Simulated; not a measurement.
**Ti: stress in a strained cell**

Aim: deform Ti (equal xy, yz and zx engineering shear strains of -2 %) and compute stress, forces and field gradients with LAPW, PAW and all-electron datasets made for the crystal.

Program: an electronic-structure code. Level of theory: DFT r²SCAN, scalar-relativistic. These are calculated values, not measurements.

### Step 1. The starting structure

The structure is cubic, space group Im-3m (No. 229). Conventional cell: a = 3.252 Å, b = 3.252 Å, c = 3.252 Å, α = 90.00°, β = 90.00°, γ = 90.00°. Ti (site symmetry m-3m) has 8 Ti at 2.82 Å as nearest neighbours.

As a file:

```
Ti
1.0
    -1.62582    1.62582    1.62582
     1.62582   -1.62582    1.62582
     1.62582    1.62582   -1.62582
Ti
1
Cartesian
  0.0000 0.0000 0.0000
```

### Step 2. After the deformation

Space group Im-3m before, R-3m after.

### Step 3. LAPW, all electrons

Input file input.yaml:

```yaml
crystal:
  lattice:
    - [-1.6583343322, 1.6258179727, 1.6258179727]
    - [1.6258179727, -1.6583343322, 1.6258179727]
    - [1.6258179727, 1.6258179727, -1.6583343322]
  atoms:
    - { symbol: Ti, position: [0.0, 0.0, 0.0] }
kpoints:
  mp_grid: { grid: [18, 18, 18] }
scf:
  occupations: { method: fermi_dirac, width: 0.05 }
hamiltonian:
  xc: r2scan
  pseudopotentials: { kind: all_electron, lapw: { basis_error: 0.001 } }
output:
  forces: true
  stress: true
  eigenvalues: true
```

The run is started by

```sh
$ dft run input.yaml --threads 1 --pin off --max-ram 2048MiB --backend cpu --events-out ev --progress --plain --runs-dir out
```

Output, cut to the lines that bear on the results:

```text
LAPW: plane waves up to 7.948 Å⁻¹, error target 1.0e-3 eV per atom; small_component_spin mean_spin; Ti in spheres of 1.380 Å, 12 of its electrons in bands, Dirac shells []
[...]
Pseudopotentials: kind: all_electron
Pseudopotential: Ti, LAPW, valence charge 12, Koelling and Harmon's equation, gaussian nucleus
Functional definition: r2SCAN
[...]
Crystal: 1 atoms, lattice volume = 17.185 Å³
Basis set: ecut = 240.6981015950585 eV, 141 PW (Γ), exchange–correlation at level 3
Bands: 10, of which v1, the nominal top of the filled ones, is band 6 counted from 1 (5 counted from 0)
Symmetry: 12 space group operations
Space group: R-3m (ITA 166), of the structure as read, at distance tolerance 2.6e-5 Å
k-points: 580 of 5832
[...]
SCF iter   1: F=—  HF=-23238.651030 eV  |F-HF|=—  |Δ(HF+E_count)|=         —  Δρ=2.96e-2  dr2=1.18e-1  dr2_τ=6.42e-2  ethr=9.75e-4  ⟨swp⟩=2.7  Hψ=41071  notcnv=0
[...]
the basis was enlarged: its passes take 717.2 KiB over the memory plan, 1 of 1 planned eigensolver slots
[...]
SCF iter   7: F=-23238.493189 eV  HF=-23238.493189 eV  |F-HF|=2.54e-9  |Δ(HF+E_count)|=   4.15e-9  Δρ=2.08e-6  dr2=4.73e-10  dr2_τ=2.84e-10  ethr=3.04e-10  ⟨swp⟩=2.4  Hψ=17428  notcnv=0
[...]
SCF converged after 7 iterations
Free energy (F): -23238.493189 eV
[...]
E sigma→0 (E₀):  -23238.484211 eV
Entropy (-TS):   -0.017957 eV (-17.957 meV/atom)
Fermi energy:    13.717407 eV
[...]
--- Forces (eV/Å), atoms counted from 1 ---
  atom   1  Ti     0.00000000    -0.00000000    -0.00000000
[...]
--- Stress (GPa, compression-positive) ---
        0.151357       0.781337       0.781337
        0.781337       0.151357       0.781337
        0.781337       0.781337       0.151357
  P = ⅓ Tr σ = 0.1514 GPa (1.514 kbar)
--- Band table (eV; the first three rows and the last of 580) ---
  k-point 0: bands = ["-45.2018", "-19.9912", "-19.9912", "-19.9512", "7.3328", "14.6549", "14.9610", "14.9610", "16.6840", "16.6840"]
[...]
```

Wall time 26 s (1 thread of Arm Neoverse V2, shared host).

This run gives: pressure 0.15 GPa; no gap.

### Step 4. PAW with frozen cores

Changes to input.yaml since step 3:

```diff
@@ -13,3 +13,3 @@
   xc: r2scan
-  pseudopotentials: { kind: all_electron, lapw: { basis_error: 0.001 } }
+  pseudopotentials: { kind: paw }
 output:
@@ -18 +18,2 @@
   eigenvalues: true
+  efg: { contact_densities: true }
```

The run is started by

```sh
$ dft run input.yaml --threads 1 --pin off --max-ram 2048MiB --backend cpu --events-out ev --progress --plain --runs-dir out
```

Output, cut to the lines that bear on the results:

```text
[...]
Pseudopotentials: kind: paw
Pseudopotential: Ti, paw, valence charge 12, recommended cutoff 500 eV (meta_gga)
[... 1 set-up line as earlier in the session ...]
[...]
Crystal: 1 atoms, lattice volume = 17.185 Å³
Basis set: ecut = 500 eV, 423 PW (Γ), exchange–correlation on 96×96×96 points (64 copies of the dense FFT grid, shifted against one another)
Bands: 10, of which v1, the nominal top of the filled ones, is band 6 counted from 1 (5 counted from 0)
[... 2 set-up lines as earlier in the session ...]
k-points: 580 of 5832
[...]
SCF iter   1: F=—  HF=-2504.218269 eV  |F-HF|=—  |Δ(HF+E_count)|=         —  Δρ=1.45e-2  dr2=3.12e-2  dr2_τ=6.97e-3  ethr=1.77e-3  ⟨swp⟩=4.6  Hψ=31968  notcnv=0
[...]
SCF iter   6: F=-2504.240137 eV  HF=-2504.240137 eV  |F-HF|=2.83e-9  |Δ(HF+E_count)|=   4.34e-7  Δρ=5.28e-6  dr2=2.31e-9  dr2_τ=2.21e-10  ethr=8.33e-10  ⟨swp⟩=5.0  Hψ=25480  notcnv=0
[...]
SCF converged after 6 iterations
Free energy (F): -2504.240137 eV
[...]
E sigma→0 (E₀):  -2504.231167 eV
Entropy (-TS):   -0.017940 eV (-17.940 meV/atom)
Fermi energy:    13.296922 eV
[...]
--- Forces (eV/Å), atoms counted from 1 ---
  atom   1  Ti     0.00000000     0.00000000    -0.00000000
[...]
--- Stress (GPa, compression-positive) ---
        0.112883       0.780366       0.780366
        0.780366       0.112883       0.780366
        0.780366       0.780366       0.112883
  P = ⅓ Tr σ = 0.1129 GPa (1.129 kbar)
--- PAW observables at the nuclei: V_zz in 10²¹ V/m², potentials from the cell's mean, atoms counted from 1 ---
  atom   1  Ti V_zz =    +1.249877   η = 0.0000   by run symmetry: allowed
            electrostatic potential = -2530.690008 V   contact ρ = 56727.755254 e/Å³
--- Band table (eV; the first three rows and the last of 580) ---
  k-point 0: bands = ["-45.6102", "-20.4029", "-20.4029", "-20.3627", "6.9124", "14.2337", "14.5399", "14.5399", "16.2642", "16.2642"]
[...]
```

Run time: 14 s. Hardware: 1 thread of Arm Neoverse V2, shared host.

Read from it: pressure 0.11 GPa; no gap; Vzz Ti 1.25 (η = 0.00) (10²¹ V/m²).

### Step 5. Datasets made for this crystal

Changes to input.yaml since step 4:

```diff
@@ -13,3 +13,3 @@
   xc: r2scan
-  pseudopotentials: { kind: paw }
+  pseudopotentials: { kind: all_electron, datasets: crystal }
 output:
```

The run is started by

```sh
$ dft run input.yaml --threads 1 --pin off --max-ram 2048MiB --backend cpu --events-out ev --progress --plain --runs-dir out
```

Output, cut to the lines that bear on the results:

```text
[...]
band count auto-derived: 11 (N_el = 12.0; filled up to band 6; 10 by the electrons, moments and atoms)
[...]
[... 1 set-up line as earlier in the session ...]
Pseudopotential: Ti, paw, valence charge 12, recommended cutoff 220 eV (normal), Koelling and Harmon's equation, gaussian nucleus
[... 1 set-up line as earlier in the session ...]
[...]
Crystal: 1 atoms, lattice volume = 17.185 Å³
Basis set: ecut = 220 eV, 135 PW (Γ), exchange–correlation on 60×60×60 points (27 copies of the dense FFT grid, shifted against one another)
Bands: 11, of which v1, the nominal top of the filled ones, is band 6 counted from 1 (5 counted from 0)
[... 2 set-up lines as earlier in the session ...]
k-points: 580 of 5832
[...]
In the spheres:  the bands' charges fall short by 9.9e-7 e at most (sound up to 1e-3)
Fermi energy:    13.717250 eV
[...]
  The terms above E_closure are by the made datasets' own strengths, without shells solved beside the bands.
--- Forces (eV/Å), atoms counted from 1 ---
  atom   1  Ti     0.00000000     0.00000000    -0.00000000
[...]
--- Stress (GPa, compression-positive) ---
        0.140225       0.782648       0.782648
        0.782648       0.140225       0.782648
        0.782648       0.782648       0.140225
  P = ⅓ Tr σ = 0.1402 GPa (1.402 kbar)
--- PAW observables at the nuclei: V_zz in 10²¹ V/m², potentials from the cell's mean, atoms counted from 1 ---
  atom   1  Ti V_zz =    +1.230356   η = 0.0000   by run symmetry: allowed
            electrostatic potential = -2531.317015 V   contact ρ = 56750.448965 e/Å³
--- Band table (eV; the first three rows and the last of 580) ---
  k-point 0: bands = ["-45.2014", "-19.9912", "-19.9912", "-19.9514", "7.3327", "14.6552", "14.9611", "14.9611", "16.6837"]
[...]
```

It took 24 s on 1 thread of Arm Neoverse V2, shared host.

In short: pressure 0.14 GPa; no gap; Vzz Ti 1.23 (η = 0.00) (10²¹ V/m²).

### Step 6. Side by side

Stress (GPa, compression positive):

| method | xx | yy | zz | yz | xz | xy |
| --- | --- | --- | --- | --- | --- | --- |
| LAPW | 0.15 | 0.15 | 0.15 | 0.78 | 0.78 | 0.78 |
| PAW | 0.11 | 0.11 | 0.11 | 0.78 | 0.78 | 0.78 |
| crystal datasets | 0.14 | 0.14 | 0.14 | 0.78 | 0.78 | 0.78 |

```
          method  pressure (GPa)  Vzz Ti (10²¹ V/m²)  SCF cycles, all passes  time
            LAPW            0.15                   –                       7  26 s
             PAW            0.11                1.25                       6  14 s
crystal datasets            0.14                1.23                       8  24 s
```

### Step 7. Outcome

| quantity | value |
| --- | --- |
| pressure | LAPW 0.15, PAW 0.11, crystal datasets 0.14 GPa |
| largest shear or deviatoric stress (LAPW) | 0.78 GPa |

The largest part of the stress beyond the pressure is 0.78 GPa in size. No run of the undeformed cell stands beside it, so the pressure holds what the given cell had before the change. PAW: stress within 0.04 GPa of LAPW. Crystal datasets: stress within 0.01 GPa of LAPW.
